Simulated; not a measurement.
Input and command of a calculation (plane waves; scalar-relativistic PAW potentials unless the input names others):

```yaml
crystal:
  lattice:
    - [5.0056354794, -2.8900049915, -1.9908730968]
    - [0.0, 0.0, -5.9726192903]
    - [5.0056354794, 8.6700149744, 0.0]
  atoms:
    - { symbol: Ge, position: [0.5, 0.785795709, 0.5] }
    - { symbol: Ge, position: [0.0, 0.285795709, 0.0] }
    - { symbol: Ge, position: [0.5, 0.214204291, 0.5] }
    - { symbol: Ge, position: [0.0, 0.714204291, 0.0] }
    - { symbol: Ge, position: [0.0556004219, 0.2215132017, 0.2485047205] }
    - { symbol: Ge, position: [0.5556004219, 0.7215132017, 0.7485047205] }
    - { symbol: Ge, position: [0.0994427083, 0.8735657729, 0.4035478507] }
    - { symbol: Ge, position: [0.5994427083, 0.3735657729, 0.9035478507] }
    - { symbol: Ge, position: [0.3449568698, 0.1250610524, 0.8479474288] }
    - { symbol: Ge, position: [0.8449568698, 0.6250610524, 0.3479474288] }
    - { symbol: Ge, position: [0.9443995781, 0.7784867983, 0.7514952795] }
    - { symbol: Ge, position: [0.4443995781, 0.2784867983, 0.2514952795] }
    - { symbol: Ge, position: [0.9005572917, 0.1264342271, 0.5964521493] }
    - { symbol: Ge, position: [0.4005572917, 0.6264342271, 0.0964521493] }
    - { symbol: Ge, position: [0.6550431302, 0.8749389476, 0.1520525712] }
    - { symbol: Ge, position: [0.1550431302, 0.3749389476, 0.6520525712] }
basis:
  ecutwfc: 420
  ecutrho_ratio: 2
kpoints:
  mp_grid: { grid: [7, 7, 4] }
hamiltonian:
  xc: pbe
scf:
  occupations: { method: gaussian, width: 0.15 }
  max_iter: 50
output:
  forces: true
  eigenvalues: true
  stress: true
```

```bash
dft run input.yaml --threads 2 --pin off --max-ram 5120MiB --backend cpu --events-out ev --progress --plain --runs-dir out
```

Abridged log:
```
Basis set: ecut = 420 eV, 6767 PW (Γ), exchange–correlation on 72×72×120 points (8 copies of the dense FFT grid, shifted against one another)
Bands: 135, of which v1, the nominal top of the filled ones, is band 112 counted from 1 (111 counted from 0)
Symmetry: 4 space group operations
k-points: 99 of 196
SCF iter   1: F=—  HF=-68717.893718 eV  |F-HF|=—  |Δ(HF+E_count)|=         —  Δρ=1.91e-3  dr2=1.40e-2  ethr=1.77e-3  ⟨swp⟩=5.5  Hψ=46410  notcnv=0  defer=15
SCF iter   2: F=—  HF=-68717.893163 eV  |F-HF|=—  |Δ(HF+E_count)|=   5.55e-4  Δρ=1.66e-3  dr2=1.16e-2  ethr=6.25e-6  ⟨swp⟩=2.0  Hψ=26559  notcnv=0  defer=19
SCF iter   3: F=—  HF=-68717.886373 eV  |F-HF|=—  |Δ(HF+E_count)|=   6.79e-3  Δρ=2.10e-4  dr2=3.64e-4  ethr=5.20e-6  ⟨swp⟩=2.0  Hψ=22988  notcnv=0  defer=19
SCF iter   4: F=—  HF=-68717.886204 eV  |F-HF|=—  |Δ(HF+E_count)|=   1.69e-4  Δρ=5.72e-5  dr2=1.64e-5  ethr=1.62e-7  ⟨swp⟩=2.0  Hψ=22989  notcnv=0  defer=19
SCF iter   5: F=—  HF=-68717.886419 eV  |F-HF|=—  |Δ(HF+E_count)|=   2.14e-4  Δρ=1.22e-5  dr2=7.97e-7  ethr=7.32e-9  ⟨swp⟩=3.0  Hψ=24400  notcnv=0  defer=19
SCF iter   6: F=-68717.886419 eV  HF=-68717.886419 eV  |F-HF|=5.61e-8  |Δ(HF+E_count)|=   2.90e-8  Δρ=3.45e-6  dr2=3.38e-8  ethr=4.46e-11  ⟨swp⟩=8.1  Hψ=61466  notcnv=0
SCF 1 converged in 6 iterations: F = -68717.886419 eV  dr2 = 3.38e-8
SCF converged after 6 iterations
Free energy (F): -68717.886419 eV
Harris-Foulkes:  -68717.886419 eV  (|F-HF|=5.61e-8)
Internal energy: -68717.857201 eV  (E = F + TS)
E sigma→0 (E₀):  -68717.871810 eV
Entropy (-TS):   -0.029218 eV (-1.826 meV/atom)
Fermi energy:    8.977809 eV
--- Forces (eV/Å), atoms counted from 1 ---
  atom   1  Ge     0.00340771    -0.00066021     0.02554135
  atom   2  Ge     0.00340771    -0.00066021     0.02554135
  atom   3  Ge    -0.00340771     0.00066021    -0.02554135
  atom   4  Ge    -0.00340771     0.00066021    -0.02554135
  atom   5  Ge    -0.00640009    -0.01069055     0.00618028
  atom   6  Ge    -0.00640009    -0.01069055     0.00618028
  atom   7  Ge     0.00603301     0.00825799     0.00187468
  atom   8  Ge     0.00603301     0.00825799     0.00187468
  atom   9  Ge    -0.00962707     0.00596200    -0.00263386
  atom  10  Ge    -0.00962707     0.00596200    -0.00263386
  atom  11  Ge     0.00640009     0.01069055    -0.00618028
  atom  12  Ge     0.00640009     0.01069055    -0.00618028
  atom  13  Ge    -0.00603301    -0.00825799    -0.00187468
  atom  14  Ge    -0.00603301    -0.00825799    -0.00187468
  atom  15  Ge     0.00962707    -0.00596200     0.00263386
  atom  16  Ge     0.00962707    -0.00596200     0.00263386
--- Stress (GPa, compression-positive) ---
        1.224244       0.018652      -0.010479
        0.018652       1.217307      -0.004824
       -0.010479      -0.004824       1.348969
  P = ⅓ Tr σ = 1.2635 GPa (12.635 kbar)
```

**Question.** What should be changed?

**Answer.** The fault is a density cutoff too low for products of the waves, which reach up to 4 times the waves' cutoff (basis.ecutrho_ratio: not typed → 2, the first being the value of the sound run). Setting it back cures it. The log, from which this was withheld above, says: «Warning: basis.ecutrho_ratio = 2 (ecutrho = 840 eV) is below the records' recommended 1680 eV» «settings of this run that can trade accuracy for cost: basis.ecutrho_ratio < 4. Do not mix this run's numbers with those of runs without the same settings; the input reference describes each key» The run converged all the same, with an energy at zero smearing 28.83 meV/atom below the reference's, pressure 1.26 GPa, largest force 0.026 eV/Å, no gap on the mesh, so convergence alone doesn't show that an input is right. A reference run from the same start on usual settings converged with pressure 0.02 GPa, largest force 0.017 eV/Å, no gap on the mesh.

The run took 2.9 min on 2 threads of AMD EPYC 7R43 64-Core Processor (Zen 3), with other jobs on the host, peak memory 3.4 GiB.